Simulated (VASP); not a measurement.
# AlP (F-43m) in VASP: a series of runs

The runs below take AlP through G0W0 quasiparticle levels, with PBE.

Program: VASP 6.6.1. These are calculated values, not measurements. Logs are shortened: lines on timing, memory, paths and dates and some standing lists are left out, and cuts for length are marked.

## 1. Starting point

The structure is cubic, space group F-43m (No. 216). The conventional cell has a = 5.451 Å, b = 5.451 Å, c = 5.451 Å, α = 90.00°, β = 90.00°, γ = 90.00°. P (site symmetry -43m) has 4 Al at 2.36 Å as nearest neighbours. Al (site symmetry -43m) is surrounded by 4 P at 2.36 Å.

## 2. G0W0 quasiparticle levels, PBE

POSCAR reads:

```
AlP
1.0
    0.0000000000      2.7255000000      2.7255000000
    2.7255000000      0.0000000000      2.7255000000
    2.7255000000      2.7255000000      0.0000000000
P Al
1 1
Direct
    0.7500000000      0.7500000000      0.7500000000
    0.0000000000      0.0000000000      0.0000000000
```

INCAR.step1 reads:

```
ALGO = Normal
EDIFF = 1E-8
ENCUT = 450
GGA = PE
ISMEAR = 0
LASPH = True
LCHARG = False
LREAL = False
LWAVE = True
NELM = 100
PREC = Accurate
SIGMA = 0.01
```

INCAR.step2 reads:

```
ALGO = Exact
EDIFF = 1E-8
ENCUT = 450
GGA = PE
ISMEAR = 0
ISTART = 1
LASPH = True
LCHARG = False
LOPTICS = True
LREAL = False
LWAVE = True
NBANDS = 101
NELM = 1
PREC = Accurate
SIGMA = 0.01
```

INCAR.step3 reads:

```
ALGO = EVGW0
EDIFF = 1E-8
ENCUT = 450
ENCUTGW = 100
GGA = PE
ISMEAR = 0
ISTART = 1
LASPH = True
LCHARG = False
LREAL = False
LWAVE = False
NBANDS = 101
NBANDSGW = 12
NELMGW = 1
NOMEGA = 48
PREC = Accurate
PRECFOCK = Fast
SIGMA = 0.01
```

KPOINTS reads:

```
k-points
0
Gamma
  3 3 3
```

Potentials or basis: VASP PAW PBE potentials, release 64 (P_GW, Al_GW).

The run is started by

```sh
> cat potpaw_PBE.64/P_GW/POTCAR potpaw_PBE.64/Al_GW/POTCAR > POTCAR
> cp INCAR.step1 INCAR
> mpirun -np 1 vasp_std > vasp.out
> cp INCAR.step2 INCAR
> mpirun -np 1 vasp_std > vasp.out
> cp INCAR.step3 INCAR
> mpirun -np 1 vasp_std > vasp.out
```

OUTCAR:

```text
EDIFF = 1E-8
   ENCUT = 450
   ENCUTGW = 100
   GGA = PE
   ISMEAR = 0
   ISTART = 1
   LASPH = True
   LREAL = False
   NELMGW = 1
   PREC = Accurate
   PRECFOCK = Fast

 Found      4 irreducible k-points:

 Following reciprocal coordinates:
            Coordinates               Weight
  0.000000  0.000000  0.000000      1.000000
  0.333333  0.000000  0.000000      8.000000
  0.333333  0.333333  0.000000      6.000000
 -0.333333  0.333333  0.000000     12.000000
   k-points           NKPTS =      4   k-points in BZ     NKDIM =     27   number of bands    NBANDS=    101
   number of dos      NEDOS =    301   number of ions     NIONS =      2
   total plane-waves  NPLWV =  21952
   dimension x,y,z NGX =    28 NGY =   28 NGZ =   28
   dimension x,y,z NGXF=    56 NGYF=   56 NGZF=   56
   ions per type =               1   1
   NGX,Y,Z   is equivalent  to a cutoff of  12.08, 12.08, 12.08 a.u.
   NGXF,Y,Z  is equivalent  to a cutoff of  24.15, 24.15, 24.15 a.u.
 SYSTEM =  unknown system
   PREC   = accura    normal or accurate (medium, high low for compatibility)
   ISTART =      1    job   : 0-new  1-cont  2-samecut
   ICHARG =      0    charge: 1-file 2-atom 10-const
   ISPIN  =      1    spin polarized calculation?
   LNONCOLLINEAR =      F non collinear calculations
   LSORBIT =      F    spin-orbit coupling
   LASPH  =      T    aspherical Exc in radial PAW
   ENCUT  =  450.0 eV  33.07 Ry    5.75 a.u.   6.67  6.67  6.67*2*pi/ulx,y,z
   NELM   =     60;   NELMIN=  2; NELMDL=  0     # of ELM steps
   EDIFF  = 0.1E-07   stopping-criterion for ELM
   LREAL  =      F    real-space projection
   EDIFFG = 0.1E-06   stopping-criterion for IOM
   NSW    =      0    number of steps for IOM
   IBRION =     -1    ionic relax: 0-MD 1-quasi-New 2-CG
   NFREE  =      0    steps in history (QN), initial steepest desc. (CG)
   ISIF   =      0    stress and relaxation
   ISYM   =      3    0-nonsym 1-usesym 2-fastsym
   POTIM  = 0.5000    time-step for ionic-motion
   TEBEG  =    0.0;   TEEND  =   0.0 temperature during run
   PSTRESS=    0.0 pullay stress
   NELECT =       8.0000    total number of electrons
   NUPDOWN=      -1.0000    fix difference up-down
   EMIN   =  10.00;   EMAX   =-10.00  energy-range for DOS
   EFERMI =   0.00;   METHOD = LEGACY
   ISMEAR =     0;   SIGMA  =   0.01  broadening in eV -4-tet -1-fermi 0-gaus
   EFERMI_NEDOS =   21; number of points for ismear=-14 and -15
   IALGO  =     38    algorithm
   IMIX   =      4    mixing-type and parameters
     AMIX     =   0.40;   BMIX     =  1.00
     AMIX_MAG =   1.60;   BMIX_MAG =  1.00
  volume/ion in A,a.u.               =      20.25       136.63
  Fermi-wavevector in a.u.,A,eV,Ry     =   0.953488  1.801831 12.369596  0.909140
  Thomas-Fermi vector in A             =   2.082148
   LORBIT       =      0    0 simple, 1 ext, 2 COOP (PROOUT), +10 PAW based schemes
   GGA     = PE    functional components
   LHFCALC =     T    Hartree Fock is set to
   PRECFOCK=fast      Normal, Fast or Accurate (Low or Medium for compatibility)
   ENCUT4O =  -1.0   cutoff for four orbital integrals eV
   NKREDX  =     1    reduce k-point grid by
   NKREDY  =     1    reduce k-point grid by
   NKREDZ  =     1    reduce k-point grid by
   AEXX    =    1.0000 exact exchange contribution
   HFSCREEN=    0.0000 screening length (either q_TF or 0.3 A-1)
   HFSCREENC=   0.0000 screening length for correlation (either q_TF or 0.3 A-1)
   ENCUTFOCK=  -1.0 apply spherical cutoff to Coloumb kernel
   IVDW    =     0    specifies the selected vdW correction
   LEPSILON=     F    determine dielectric tensor
   LRPA    =     F    only Hartree local field effects (RPA)
   LRPAFORCE           =     F    calculate RPA forces
   ENCUTGW             = 100.0    cutoff for response function in eV
   ENCUTGWSOFT         =  80.0    soft cutoff for Coulomb kernel in GW response function in eV
   ENCUTLF             =  -1.0    cutoff for local field effects
   NELMGW              =     1    number of iterations in solving QP/BSE equation
   NELMHF              =     1    number of iterations in the inner HF iteration
   NKREDLFX            =     1    NKREDLFY  =   1   NKREDLFZ  =   1
 non-spin polarized calculation
 Gauss-broadening in eV      SIGMA  =   0.01
  energy-cutoff  :      450.00
  volume of cell :       40.49
 maximum number of plane-waves:       893
 NGX is ok and might be reduce to    28
  NGX = 16; NGY = 16; NGZ = 16
   NGX = 13   NGY = 13   NGZ = 13
 maximum number of plane-waves:        92
 NGX is ok and might be reduce to    14

 QP shifts <psi_nk| G(iteration)W_0 |psi_nk>: iteration 1
 for sc-GW calculations column KS-energies equals QP-energies in previous step
 and V_xc(KS)=  KS-energies - (<T + V_ion + V_H > + <T+V_H+V_ion>^1  + <V_x>^1)

 k-point   1 :       0.0000    0.0000    0.0000
  band No.  KS-energies  QP-energies   sigma(KS)   V_xc(KS)     V^pw_x(r,r')   Z            occupation Imag(sigma)

      1      -7.5325      -8.1192     -11.8454     -11.0661     -18.3884       0.7528       2.0000       1.4019
      2       4.0186       3.4593     -12.7177     -11.9873     -14.4720       0.7657       2.0000       0.0755
      3       4.0186       3.4593     -12.7177     -11.9873     -14.4720       0.7657       2.0000       0.0755
      4       4.0186       3.4593     -12.7177     -11.9873     -14.4720       0.7657       2.0000       0.0755
      5       7.3455       7.6960      -9.6732     -10.1275      -5.2000       0.7716       0.0000      -0.0978
      6       8.5126       8.8652      -9.1817      -9.6479      -4.7204       0.7564       0.0000      -0.0994
      7       8.5126       8.8652      -9.1817      -9.6479      -4.7204       0.7564       0.0000      -0.0994
      8       8.5126       8.8652      -9.1817      -9.6479      -4.7204       0.7564       0.0000      -0.0994
      9      12.7747      13.2232      -9.3497      -9.9378      -4.1382       0.7627       0.0000      -0.1803
     10      12.7747      13.2232      -9.3497      -9.9378      -4.1382       0.7627       0.0000      -0.1803
     11      14.2953      14.2589      -7.7692      -7.7231      -2.1975       0.7895       0.0000      -0.4122
     12      16.2347      16.2194      -8.0064      -7.9861      -2.0547       0.7572       0.0000      -0.5934

 k-point   2 :       0.3333    0.0000    0.0000
  band No.  KS-energies  QP-energies   sigma(KS)   V_xc(KS)     V^pw_x(r,r')   Z            occupation Imag(sigma)
[... 33 lines left out ...]
      1      -5.3117      -5.7565     -12.7107     -12.0561     -18.5217       0.6795       2.0000       0.8560
      2      -0.9402      -1.6430     -11.3852     -10.4171     -14.5550       0.7260       2.0000       0.2099
      3       0.4339      -0.2931     -11.1350     -10.1583     -13.5865       0.7444       2.0000       0.1308
      4       2.5228       1.8779     -12.1306     -11.2765     -14.1946       0.7551       2.0000       0.0813
      5       6.7839       6.9515      -8.5676      -8.7830      -4.3897       0.7781       0.0000      -0.0869
      6      10.4000      10.7066      -9.6471     -10.0455      -4.9274       0.7697       0.0000      -0.1445
      7      11.5511      11.8929      -9.3705      -9.8324      -4.1493       0.7400       0.0000      -0.2106
      8      11.8214      12.2446     -10.0884     -10.6622      -5.0235       0.7376       0.0000      -0.1851
      9      12.9114      13.2641      -9.3378      -9.8046      -4.0419       0.7555       0.0000      -0.2439
     10      12.9183      13.1421      -9.0284      -9.3301      -3.2712       0.7419       0.0000      -0.3224
     11      19.2473      19.3405      -8.6080      -8.7317      -2.4092       0.7534       0.0000      -0.7196
     12      19.7016      19.7440      -8.6569      -8.7127      -2.3057       0.7595       0.0000      -0.8306
```

OUTCAR.step1:

```text
EDIFF = 1E-8
   ENCUT = 450
   GGA = PE
   ISMEAR = 0
   LASPH = True
[... 151 lines left out ...]
 -----------------------------------------------------------------------------------
      4.08825      4.08825      4.08825         0.000000      0.000000     -0.000000
      0.00000      0.00000      0.00000        -0.000000     -0.000000      0.000000
 -----------------------------------------------------------------------------------
    total drift:                                0.000000      0.000000      0.000000

  FREE ENERGIE OF THE ION-ELECTRON SYSTEM (eV)
  ---------------------------------------------------
  free  energy   TOTEN  =        -9.9912697340 eV

  energy  without entropy=       -9.9912697340  energy(sigma->0) =       -9.99126973
```

It took 24 s on 1 thread of Intel Xeon Platinum 8488C (Sapphire Rapids), shared host; peak memory 0.25 GiB.

The run converged, but some of its settings lie outside the range that counts as converged, so its numbers aren't taken as properties of the crystal.

What came out:

```yaml
Band_gap_on_the_k_mesh_mean-field_level: 2.15 eV, indirect (least direct gap 3.33 eV)
Quasiparticle_gap: 2.84 eV
Least_direct_quasiparticle_gap: 4.24 eV
```

Caveat: the k mesh is coarse (spacing up to 0.67 Å⁻¹), so the values aren't converged; bands, screening cutoff and mesh are small and nothing is extrapolated, so the quasiparticle values aren't converged; an odd mesh through Γ misses points on the zone boundary, where band edges often lie.

## 3. G0W0 quasiparticle levels, PBE

POSCAR is that of step 2.

INCAR.step1 is that of step 2.

INCAR.step2 is that of step 2.

INCAR.step3: that of step 2 with these lines changed.

```diff
@@ -3,3 +3,3 @@
 ENCUT = 450
-ENCUTGW = 100
+ENCUTGW = 150
 GGA = PE
```

KPOINTS is that of step 2.

Potentials or basis: VASP PAW PBE potentials, release 64 (P_GW, Al_GW).

The run is started by

```sh
> cat potpaw_PBE.64/P_GW/POTCAR potpaw_PBE.64/Al_GW/POTCAR > POTCAR
> cp INCAR.step1 INCAR
> mpirun -np 1 vasp_std > vasp.out
> cp INCAR.step2 INCAR
> mpirun -np 1 vasp_std > vasp.out
> cp INCAR.step3 INCAR
> mpirun -np 1 vasp_std > vasp.out
```

OUTCAR:

```text
EDIFF = 1E-8
   ENCUT = 450
   ENCUTGW = 150
   GGA = PE
   ISMEAR = 0
   ISTART = 1
   LASPH = True
   LREAL = False
   NELMGW = 1
   PREC = Accurate
   PRECFOCK = Fast

 Found      4 irreducible k-points:

 Following reciprocal coordinates:
            Coordinates               Weight
  0.000000  0.000000  0.000000      1.000000
  0.333333  0.000000  0.000000      8.000000
  0.333333  0.333333  0.000000      6.000000
 -0.333333  0.333333  0.000000     12.000000
   k-points           NKPTS =      4   k-points in BZ     NKDIM =     27   number of bands    NBANDS=    101
   number of dos      NEDOS =    301   number of ions     NIONS =      2
   total plane-waves  NPLWV =  21952
   dimension x,y,z NGX =    28 NGY =   28 NGZ =   28
   dimension x,y,z NGXF=    56 NGYF=   56 NGZF=   56
   ions per type =               1   1
   NGX,Y,Z   is equivalent  to a cutoff of  12.08, 12.08, 12.08 a.u.
   NGXF,Y,Z  is equivalent  to a cutoff of  24.15, 24.15, 24.15 a.u.
 SYSTEM =  unknown system
[... 54 lines left out ...]
   NKREDLFX            =     1    NKREDLFY  =   1   NKREDLFZ  =   1
 non-spin polarized calculation
 Gauss-broadening in eV      SIGMA  =   0.01
  energy-cutoff  :      450.00
  volume of cell :       40.49
 maximum number of plane-waves:       893
 NGX is ok and might be reduce to    28
  NGX = 16; NGY = 16; NGZ = 16
   NGX = 13   NGY = 13   NGZ = 13
 maximum number of plane-waves:       172

 QP shifts <psi_nk| G(iteration)W_0 |psi_nk>: iteration 1
 for sc-GW calculations column KS-energies equals QP-energies in previous step
 and V_xc(KS)=  KS-energies - (<T + V_ion + V_H > + <T+V_H+V_ion>^1  + <V_x>^1)

 k-point   1 :       0.0000    0.0000    0.0000
  band No.  KS-energies  QP-energies   sigma(KS)   V_xc(KS)     V^pw_x(r,r')   Z            occupation Imag(sigma)

      1      -7.5325      -8.1847     -11.9333     -11.0661     -18.3884       0.7522       2.0000       1.3964
      2       4.0186       3.3848     -12.8158     -11.9873     -14.4720       0.7651       2.0000       0.0671
      3       4.0186       3.3848     -12.8158     -11.9873     -14.4720       0.7651       2.0000       0.0671
      4       4.0186       3.3848     -12.8158     -11.9873     -14.4720       0.7651       2.0000       0.0671
      5       7.3455       7.6501      -9.7325     -10.1275      -5.2000       0.7710       0.0000      -0.1011
      6       8.5126       8.8506      -9.2010      -9.6479      -4.7204       0.7562       0.0000      -0.1013
      7       8.5126       8.8506      -9.2010      -9.6479      -4.7204       0.7562       0.0000      -0.1013
      8       8.5126       8.8506      -9.2010      -9.6479      -4.7204       0.7562       0.0000      -0.1013
      9      12.7747      13.2038      -9.3748      -9.9378      -4.1382       0.7623       0.0000      -0.1818
     10      12.7747      13.2038      -9.3748      -9.9378      -4.1382       0.7623       0.0000      -0.1818
     11      14.2953      14.2571      -7.7714      -7.7231      -2.1975       0.7895       0.0000      -0.4121
     12      16.2347      16.2211      -8.0041      -7.9861      -2.0547       0.7572       0.0000      -0.5943
[... 36 lines left out ...]
      1      -5.3117      -5.8378     -12.8308     -12.0561     -18.5217       0.6791       2.0000       0.8453
      2      -0.9402      -1.6821     -11.4397     -10.4171     -14.5550       0.7255       2.0000       0.2026
      3       0.4339      -0.3274     -11.1819     -10.1583     -13.5865       0.7438       2.0000       0.1248
      4       2.5228       1.8205     -12.2077     -11.2765     -14.1946       0.7542       2.0000       0.0732
      5       6.7839       6.9421      -8.5796      -8.7830      -4.3897       0.7779       0.0000      -0.0888
      6      10.4000      10.6697      -9.6947     -10.0455      -4.9274       0.7690       0.0000      -0.1467
      7      11.5511      11.8730      -9.3971      -9.8324      -4.1493       0.7397       0.0000      -0.2127
      8      11.8214      12.2032     -10.1440     -10.6622      -5.0235       0.7369       0.0000      -0.1871
      9      12.9114      13.2401      -9.3693      -9.8046      -4.0419       0.7551       0.0000      -0.2456
     10      12.9183      13.1264      -9.0495      -9.3301      -3.2712       0.7416       0.0000      -0.3242
     11      19.2473      19.3240      -8.6299      -8.7317      -2.4092       0.7531       0.0000      -0.7212
     12      19.7016      19.7250      -8.6819      -8.7127      -2.3057       0.7591       0.0000      -0.8327
```

OUTCAR.step2:

```text
EDIFF = 1E-8
   ENCUT = 450
   GGA = PE
   ISMEAR = 0
[... 518 lines left out ...]
  --------------------------------------------------------------------------------------------------------------
     0.00000    16.59632    16.59632    16.59632    -0.00000    -0.00000    -0.00000
     1.28301    18.31573    18.31573    18.31573    -0.00000    -0.00000    -0.00000
     2.56603    27.82383    27.82383    27.82383     0.00000    -0.00000    -0.00000
     3.84904    -3.48548    -3.48548    -3.48548    -0.00000    -0.00000    -0.00000
     5.13205   -16.46663   -16.46663   -16.46663     0.00000    -0.00000     0.00000
     6.41506   -13.25292   -13.25292   -13.25292     0.00000     0.00000     0.00000
[... 92 lines left out ...]
   125.73523     0.97755     0.97755     0.97755     0.00000     0.00000     0.00000
   127.01824     0.97802     0.97802     0.97802     0.00000     0.00000     0.00000
```

Wall time 32 s (1 thread of Intel Xeon Platinum 8488C (Sapphire Rapids), shared host); peak memory 0.24 GiB.

The run converged, but some of its settings lie outside the range that counts as converged, so its numbers aren't taken as properties of the crystal.

Results:

```
Band gap on the k mesh, mean-field level : 2.15 eV, indirect (least direct gap 3.33 eV)
Quasiparticle gap                        : 2.90 eV
Least direct quasiparticle gap           : 4.27 eV
```

Caveat: the k mesh is coarse (spacing up to 0.67 Å⁻¹), so the values aren't converged; bands, screening cutoff and mesh are small and nothing is extrapolated, so the quasiparticle values aren't converged; an odd mesh through Γ misses points on the zone boundary, where band edges often lie.

[end of part 1 of 2]
